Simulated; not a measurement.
NaGaH8N2F6: field gradients at two levels of theory

Cell: a Materials Project structure (computed, not necessarily an observed phase), atoms as given.

Space group Fm-3m (No. 225); a = 8.5713 Å.

```
site  Wyckoff  site symmetry       x       y       z
  Na       4b           m-3m  0.5000  0.5000  0.5000
  Ga       4a           m-3m  0.0000  0.0000  0.0000
   H      32f            .3m  0.3193  0.3193  0.1807
   N       8c           -43m  0.2500  0.2500  0.2500
   F      24e           4m.m  0.5000  0.7753  0.5000
```

One atom of each set is listed; the run and its k-mesh use a cell of 18 atoms with edges of 6.06, 6.06, 6.06 Å.

First run. The numbers come from a DFT calculation (PBE, plane waves and PAW, scalar-relativistic, 420 eV cutoff, Γ-centred 4×4×4 k-points, Fermi–Dirac smearing 0.02 eV).

```csv
site,V_zz (10²¹ V/m²),η
H,3.10,0.00
F,8.93,0.00
```

Second run. The same atoms and settings, except that the functional is r2SCAN and the cutoff is 500 eV.

(1) What does the second run give?

Results:

(1) 

```tsv
site	V_zz	η	change of V_zz
H	3.04	0.00	-0.06
F	8.80	0.00	-0.13
```

The largest change of V_zz is on F, from 8.93 to 8.80. In per cent, |V_zz| changes by -2 on H, -2 on F (all sites that start above 0.5). Sites without a gradient aren't listed.

The lattice is static: at room temperature ammonium may turn and average the couplings of its hydrogen.
For the second run: The largest force is 0.5 eV/Å, so the atoms aren't at the calculated equilibrium and relaxing them would move these values.

Time and hardware: of two timed runs behind this (inputs of 18 atoms), the shorter took 6.3 s of wall time and the longer 11 s, on one thread of AMD EPYC 7R13 (Zen 3). Launch command: `dft run input.yaml --threads 1 --pin off --max-ram 2560MiB --backend cpu --events-out ev --progress --plain --runs-dir out`. The hosts were shared with other jobs. The program was a development build.
